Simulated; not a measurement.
**SiO2: V on a Si site**

Level of theory: PBEsol, collinear spin, scalar-relativistic; plane waves to 420 eV (PAW set soft_2), k-mesh 2×2×2 shifted by half a step.

The relaxed host crystal (Kohn–Sham gap 5.82 eV over the whole zone):

```xyz
6
Lattice="-2.4909 2.4909 3.6677 2.4909 -2.4909 3.6677 2.4909 2.4909 -3.6677" Properties=species:S:1:pos:R:3 pbc="T T T"
Si    0.0000    0.0000    0.0000
Si    0.0000    2.4909    1.8339
O     0.4804    1.2454    0.9169
O     1.2454    2.9713    2.7508
O    -1.2454    2.0105    2.7508
O    -0.4804    3.7363    0.9169
```

Supercell of 24 atoms, rows of the matrix [[1,1,2],[-1,1,0],[-1,-1,0]] times the cell vectors; V on a Si site at (0.000, 0.000, 0.000) in fractions of the cell above. Atoms are relaxed at the host's cell; charged cells sit in a uniform background. The cell loses 1 of its 8 Si, so this is a heavily doped crystal.

Distances from the V atom (Å), by shell of the perfect crystal:

| shell | perfect crystal | charge +1 | charge 0 |
| --- | --- | --- | --- |
| 4 O | 1.62 | 1.70 | 1.77 |
| 4 Si | 3.09 | 3.19 | 3.14 |

| charge | moment of the cell (μB) | moment on V (μB) | gap of the cell on the mesh (eV) | carriers |
| --- | --- | --- | --- | --- |
| +1 | 0.00 | 0.00 | 3.13 | none in the bands |
| 0 | 1.00 | 0.70 | 0.25 | none in the bands |

On this mesh the host's own supercell has a gap of 6.78 eV.

Formation energy of the neutral defect: 2.42 eV, taking atoms from and to the elements' standard states (no corrections for gases), so it belongs to those chemical potentials alone.

Charge-transition levels, with point-charge and potential-alignment terms: (+1/0) lies 2.68 eV above the valence band top. Lowest charge for a Fermi level at the valence band top: +1, at mid gap: 0, at the conduction band bottom: 0 (among the charges +1, 0).

Caveats: at charge +1: net starting moment lost; semilocal functionals make gaps too small, which shifts levels too; small supercell, so energies and levels can be off by tenths of an eV; the atoms kept the symmetry of the start, so a distorted state could lie lower; the program doubts the potential alignment, as is usual in cells this small.

Time and hardware: 6 of the runs behind this took 1 to 34 s of wall time each (median 11 s), on 8 threads of Arm Neoverse V1. For example: PBEsol single point (24 atoms), 1 s; PBEsol cell relaxation (6 atoms), 8.5 s; PBEsol relaxation (2 runs, 24 atoms), 13 to 14 s each; PBEsol phonon run, 34 s. Launch command: `dft run input.yaml --threads 8 --pin off --max-ram 16384MiB --backend cpu --events-out ev --progress --plain --runs-dir out`. Each time covers all that its run computed. The machines were shared, so the times are rough. The program was a development build.
